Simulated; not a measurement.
Level of theory: DFT PBE, scalar-relativistic, plane waves, PAW. All cells share a 420 eV cutoff and Γ-centred k meshes spaced at most about 0.3 Å⁻¹ (2π included). No spin polarisation.

These are static total energies at zero pressure.

Compare these two cells of MgZnO2, each relaxed at this level.

A. Space group R3m (No. 160), trigonal, a = 3.269 Å, c = 15.896 Å. Around Mg lie 4 O at 1.99 Å; around Zn lie 4 O at 2.00–2.01 Å; O on its first site is surrounded by 3 Mg at 1.99 Å and 1 Zn at 2.00 Å; O on its second site is surrounded by 1 Mg at 1.99 Å and 3 Zn at 2.01 Å.

B. Space group R-3m (No. 166), trigonal, a = 3.042 Å, c = 14.805 Å. Around Mg lie 6 O at 2.12 Å; around Zn lie 6 O at 2.17 Å; O has 3 Mg at 2.12 Å and 3 Zn at 2.17 Å.

Question: Which form is favoured at zero pressure, and by what margin per atom?

Answer: A is lower, by 30 meV/atom. A has Mg and Zn ordered on zinc blende sites, space group R3m (No. 160), 12.3 Å³/atom and a gap of 1.64 eV on its mesh; B has Mg and Zn ordered on rock salt sites, space group R-3m (No. 166), 9.9 Å³/atom and a gap of 2.42 eV. Counting O atoms around Mg and Zn (those within 1.25 times the shortest such distance or 1.15 times the sum of covalent radii), A has Mg 4, Zn 4 and B has Mg 6, Zn 6. The lower one is the more open, so pressure narrows the difference. Origin: A, invented; B, reached from a Materials Project cell. Shaken at random and relaxed again, A came back. Shaken at random and relaxed again, B came back. The lowest form computed isn't among them: it has Mg and Zn ordered on wurtzite sites, space group P3m1 (No. 156), 12.3 Å³/atom, is reached from a Materials Project cell and lies 15 meV/atom below the best shown. Checks on A: no imaginary mode at Γ (other wave vectors untested).

Kohn–Sham gaps at this level usually fall short of measured ones. Some types were kept out of the candidates beforehand, so the set may lack a known form.
